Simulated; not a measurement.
**CdS with iodine replacing S: Gradients around a point defect**

Defect: iodine replacing S, cell charge +1, 32 atoms; a supercell of CdS (wurtzite type, P6_3mc) built from a Materials Project structure (computed, not necessarily an observed phase), with the ions relaxed around the defect (PBE).

Space group P3m1 (No. 156); a = 8.3377, c = 13.5592 Å, γ = 120.00°.

```
site  Wyckoff  site symmetry       x       y       z
 Cd1       1a            3m.  0.0000  0.0000  0.2095
 Cd2       1a            3m.  0.0000  0.0000  0.7531
 Cd3       3d            .m.  0.0010  0.5005  0.2481
 Cd4       3d            .m.  0.0036  0.5018  0.7541
 Cd9       3d            .m.  0.8313  0.1687  0.9959
Cd10       3d            .m.  0.8146  0.1854  0.5112
Cd15       1b            3m.  0.3333  0.6667  0.0029
Cd16       1b            3m.  0.3333  0.6667  0.5046
   I       1a            3m.  0.0000  0.0000  0.4306
 S18       1a            3m.  0.0000  0.0000  0.9407
 S19       3d            .m.  0.0035  0.5018  0.4372
 S20       3d            .m.  0.0033  0.5016  0.9398
 S25       3d            .m.  0.8294  0.1706  0.1847
 S26       3d            .m.  0.8326  0.1674  0.6937
 S31       1b            3m.  0.3333  0.6667  0.1907
 S32       1b            3m.  0.3333  0.6667  0.6898
```

One atom of each set is listed.

The numbers come from a DFT calculation (PBE, plane waves and PAW, scalar-relativistic, 420 eV cutoff, Γ-centred 3×3×2 k-points, Fermi–Dirac smearing 0.01 eV, cell charge +1).

C_Q = eQV_zz/h, which is 24.18 MHz for Q = 1 b and V_zz = 10²¹ V/m²; η = (V_xx − V_yy)/V_zz.

Moments used: Q(127I) = -688.2 mb; Q(33S) = -69.40 mb. A dash for C_Q marks nuclei without such a moment.

The last gradient column comes from a run on the pure host: its own cell of 4 atoms at the same lattice, PBE, 9×9×5 k-points, ions relaxed with PBE. Small differences can come from the two k-meshes.

(1) List the sites by distance from the defect with their parameters.

Answers

(1) The run is not spin-polarised.

```
site  atoms alike  distance (Å)  to the next image (Å)  V_zz (10²¹ V/m²)     η  C_Q (MHz)  V_zz (η) in the pure host
   I            1          0.00                   8.34             -1.24  0.00       20.7                   S <0.005
Cd10            3          2.89                   6.26             12.59  0.12          –                0.24 (0.00)
 Cd1            1          3.00                   8.86             16.81  0.00          –                0.24 (0.00)
 S25            3          4.15                   7.15              2.37  0.78      -3.98                     <0.005
 S19            3          4.17                   4.17              2.51  0.23      -4.21                     <0.005
 S26            3          4.31                   7.29              1.91  0.19      -3.21                     <0.005
Cd15            1          7.54                   7.54              0.29  0.00          –                0.24 (0.00)
 S20            3          7.85                   7.85             -0.26  0.47      0.436                     <0.005
```

The nearest sites are listed, then the nearest (where missing) and the farthest of each element: 8 of 16 sites, with |V_zz| up to 2.15 on the others.

Against the pure host, among the host's own atoms, the gradient tensor moves most on Cd1 at 3.00 Å, by 16.57 along its most changed direction (V_zz from 0.24 to 16.81); on S20, the farthest listed (7.85 Å), it moves by 0.26. On Cd10 the largest value lies along another axis than in the host, so the two V_zz can't be compared directly.

The impurity has 4 Cd at 2.89–3.00 Å.

The defect repeats with the cell of 32 atoms, so it feels its images. S19, Cd15 and S20 lie about as near to a second image as to the first, so V_zz and η there (zeros too) aren't those beside a lone defect. The relaxation keeps the site symmetry 3m of the start, so the impurity can move only along its axis; a start off the site could end lower. A uniform background compensates the cell's charge. Without spin–orbit coupling the gradients at and beside I can be off by some per cent, at some sites by more.

Time and hardware: of two timed runs behind this (inputs of 4 to 32 atoms), the shorter took 36 s of wall time and the longer 3.9 min, on 1 to 4 threads of Arm Neoverse N1 or Arm Neoverse V1. Launch command of the longer: `dft run input.yaml --threads 4 --pin off --max-ram 8192MiB --backend cpu --events-out ev --progress --plain --runs-dir out`. The machines were shared with other jobs. The program was a development build.
